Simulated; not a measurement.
CdO2: the effect of functional

CdO2:

```
Cd O
1.0
     3.45290    0.00000    0.00000
    -1.72645    2.99030    0.00000
     0.00000    0.00000    4.12024
Cd O
1 2
Cartesian
  0.0000 0.0000 0.0000
  0.0000 1.9935 1.0062
  1.7264 0.9968 3.1140
```

The cell comes from a database or a generator and needn't be the stable form of this composition.

The cell isn't the ideal one: volume scaled by 0.98.

Alike in all runs:

```yaml
Program: an electronic-structure code
Task: single point
Potentials_or_basis: built-in PAW
k_mesh: 9 × 9 × 7
Occupations: fermi-dirac, width 0.05 eV
Spin: no spin polarisation
```

```tsv
functional	cutoff	pressure (GPa)	largest force (eV/Å)
LDA	420 eV (not typed: the program's choice for these potentials)	?	?
PBE	420 eV (not typed: the program's choice for these potentials)	-3.9	0.01
PBEsol	420 eV (not typed: the program's choice for these potentials)	-9.3	0.22
r2SCAN	500 eV (not typed: the program's choice for these potentials)	-8.4	0.15
```

Problem. What does the run with functional LDA give?

Solution. Pressure -13.8 GPa; largest force 0.40 eV/Å.

Caveats: the PAW data sets come from PBE, with cores solved anew for the run's functional, which leaves a small shift of forces and pressure (some runs).

Wall times with 3 atoms in the input: PBEsol single point, 2.5 s; PBE single point, 2.7 s; LDA single point, 3.3 s; r2SCAN single point, 7.8 s. They ran on one thread of Intel Xeon at 2.3 GHz. The times give a sense of scale, and aren't a controlled comparison. The hosts were shared, and the program was a development build.
